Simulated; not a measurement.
CrAgS2: the effect of target pressure

The system is CrAgS2.

```
CELL_PARAMETERS angstrom
1.74870 1.00961 6.82700
-1.74870 1.00961 6.82700
0.00000 -2.01922 6.82700
ATOMIC_POSITIONS crystal
Ag 0.84400 0.84400 0.84400
Cr 0.00000 0.00000 0.00000
S 0.26590 0.26590 0.26590
S 0.72870 0.72870 0.72870
```

Alike in all runs:

| Item | Value |
| --- | --- |
| Program | unnamed code |
| Task | relaxation of cell and atoms |
| Functional | PBEsol |
| Potentials or basis | all-electron LAPW, scalar-relativistic |
| Basis error allowed | 0.002 eV/atom |
| k mesh | 9 × 9 × 9 |
| Occupations | fermi-dirac, width 0.05 eV |
| Spin | collinear spin, ferromagnetic start |
| Starting moments | [0.0, 3.0, 0.0, 0.0] μB |

Each run relaxes the cell or the atoms first.

```csv
target pressure,relaxed volume (Å³/atom),moment (μB)
0 GPa,17.44,3.00
5 GPa,16.58,2.99
10 GPa,?,?
```

Q: What does the run with target pressure 10 GPa give?

A: Relaxed volume 15.85 Å³/atom; moment 2.95 μB.

Caveats: a cell with one magnetic atom can't hold antiferromagnetic order, which such compounds often take.

Time and hardware: 3 timed runs behind this (PBEsol cell relaxation; inputs of 4 atoms) took 4.1 to 5.1 min of wall time each, on 4 threads of Arm Neoverse V2. Launch command: `dft run input.yaml --threads 4 --pin off --max-ram 12288MiB --backend cpu --events-out ev --progress --plain --runs-dir out`. The hosts were shared, and the program was a development build.
